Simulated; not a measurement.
Is this MoW structure stable?

It was relaxed at this level from a Materials Project cell.

Method: DFT PBE, scalar-relativistic, plane waves, PAW. The final run on the 2-atom cell used 420 eV, a Γ-centred 22×22×12 mesh, 0.10 eV smearing and no spin polarisation.

```
CELL_PARAMETERS angstrom
1.58550 -2.24635 0.00000
1.58550 2.24635 0.00000
0.00000 0.00000 4.48304
ATOMIC_POSITIONS crystal
Mo 0.00000 0.00000 0.00000
W 0.50000 0.50000 0.50000
```

Formation energies are uncorrected and refer to the elements' standard structures at the same level.

Q: These tests were run: energy against the elements; random kick, then relaxation without symmetry; phonons at Γ; elastic tensor. What do they show?

A:

```csv
test,result
energy against the elements,0.00 eV/atom
"random kick, then relaxation without symmetry",returns
phonons at Γ,lowest optical mode 139 cm⁻¹
elastic tensor,least eigenvalue 120 GPa
```

It fails none of these tests outright. Competing phases weren't compared here. Phonons away from Γ weren't computed. Undecided within the accuracy: energy against the elements.

The k mesh leaves some 4 meV/atom of noise in the energy of each metallic cell. These runs have no spin–orbit coupling, which can matter for W. The kick test ran on a coarse mesh. The run for the phonons used a 24×24×12 k mesh and Fermi–Dirac smearing of 0.15 eV. The run for the elastic tensor used a 24×24×12 k mesh and Fermi–Dirac smearing of 0.15 eV.

Wall time of the runs, where recorded: PBE single point (2 runs, 2 atoms), 1.4 to 4.9 s each; PBE cell relaxation (2 atoms), 3 min; PBE phonon run, 7.9 min; PBE elastic-constant run (2 atoms), 15 min. They ran on one thread of Arm Neoverse V2. The times give a sense of scale, and aren't a controlled comparison. The hosts were shared with other jobs. The program was a development build.
